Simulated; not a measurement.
Runs of the program on ZrO2. Symmetry: Pca2_1, No. 29, orthorhombic system. The conventional cell has a = 5.260 Å, b = 5.068 Å, c = 5.077 Å, α = 90.00°, β = 90.00°, γ = 90.00°. Zr (site symmetry 1) is surrounded by 7 O at 2.05 to 2.26 Å. O (site symmetry 1) is surrounded by 4 Zr at 2.11 to 2.26 Å. Around O (site symmetry 1) lie 3 Zr at 2.05 to 2.15 Å. Measurements of this composition are mostly on another form, of space group No. 14.

```csv
task,level,cell,k mesh,cutoff (eV),points for each segment of the path,gap on the mesh (eV),pressure (GPa),largest force (eV/Å)
band structure,revPBE,as given,4 × 4 × 4,420,10,3.91,9.5,0.25
relaxation of cell and atoms,RPBE+D3(BJ),relaxed,5 × 5 × 5,420,-,3.85,0.0,0.01
band structure,r2SCAN,as given,4 × 4 × 4,500,10,(b),2.5,0.23
band structure,BLYP,as given,4 × 4 × 4,420,10,3.92,12.9,(a)
```

Alike in all rows: potentials or basis built-in PAW; no spin polarisation; smearing fermi-dirac 0.05 eV.

Task: Estimate the missing entries.

Result: (a) 0.26; (b) 4.40.

Caveats: the PAW data sets come from PBE, with cores solved anew for the run's functional, which leaves a small shift of forces and pressure; odd divisions of the mesh miss points on the zone boundary, where band edges often lie, so the gap on the mesh can be too wide (some runs); the plane-wave basis is chosen anew once the cell has moved, so the energies of steps on either side of that aren't comparable (some runs).

A k mesh can miss the band edges, and the runs leave out spin-orbit coupling on Zr.

Runs at the PBE level aren't shown here.

Wall time of the runs with 12 atoms in the input: BLYP band structure, 28 s; revPBE band structure, 43 s; r2SCAN band structure, 47 s; RPBE+D3(BJ) cell relaxation, 70 s. They ran on 4 threads of Arm Neoverse V2. Launch command: `dft run input.yaml --threads 4 --pin off --max-ram 11264MiB --backend cpu --events-out ev --progress --plain --runs-dir out`. This isn't a like-for-like benchmark. The hosts were shared, so the times are rough. The program was a development build.
